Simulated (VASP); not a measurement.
YbAg:

```
CELL_PARAMETERS angstrom
3.67870 0.00000 0.00000
0.00000 3.67870 0.00000
0.00000 0.00000 3.67870
ATOMIC_POSITIONS crystal
Yb 0.50000 0.50000 0.50000
Ag 0.00000 0.00000 0.00000
```

Base run:

| Property | Result |
| --- | --- |
| Program | VASP 6.6.1 |
| Functional | LDA |
| Potentials or basis | VASP PAW PBE potentials, release 64 (Yb, Ag) |
| Cutoff | 520 eV |
| k mesh | 11 × 11 × 11 |
| Occupations | fermi-dirac, width 0.05 eV |
| Spin | no spin polarisation |

Its results: band gap on the k mesh none (metal or under the smearing width); pressure -6.5 GPa.

Task: The run is repeated on the same cell with these changes: functional from LDA to PBE; further incar settings from ALGO = Normal; EDIFF = 1e-08; NBANDS = 24 to ALGO = Normal; EDIFF = 1e-07; NBANDS = 24. What comes out?

Result: Band gap on the k mesh none (metal or under the smearing width); pressure -0.5 GPa.

Caveats: without U or exact exchange the f levels are misplaced, which can shift volumes; the PAW data sets were made with another functional, which shifts forces and pressure a little (some runs).

Run times: of two timed runs behind this (inputs of 2 atoms), the shorter took 2.3 min of wall time and the longer 3.2 min, on one MPI rank of Intel Xeon Platinum 8259CL (Skylake/Cascade Lake). Among them: PBE single point, 3.2 min. Launch command: `mpirun -np 1 vasp_std > vasp.out`. The hosts were shared, so the times are rough.
